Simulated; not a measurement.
# Zn: the effect of functional

Zn:

```
Zn
1.0
     2.63391    0.00000    0.00000
    -1.31696    2.28104    0.00000
     0.00000    0.00000    4.89888
Zn
2
Direct
  0.66667 0.33333 0.75000
  0.33333 0.66667 0.25000
```

The cell isn't the ideal one: volume scaled by 0.96.

Alike in all runs:

* Program: an electronic-structure code
* Task: single point
* Potentials or basis: all-electron LAPW, scalar-relativistic
* Cutoff: 273 eV (chosen from the basis error)
* Basis error allowed: 0.001 eV/atom
* k mesh: 11 × 11 × 6
* Occupations: fermi-dirac, width 0.05 eV
* Spin: no spin polarisation

```tsv
functional	pressure (GPa)
LDA	-6.6
PBEsol	?
r2SCAN	-1.7
```

Problem. What does the run with functional PBEsol give?

Solution. Pressure -2.8 GPa.

Timing: 3 timed runs behind this (inputs of 2 atoms) took 19 to 28 s of wall time each, on one thread of Intel Xeon at 2.5 GHz (Skylake/Cascade Lake). The hosts were shared, and the program was a development build.
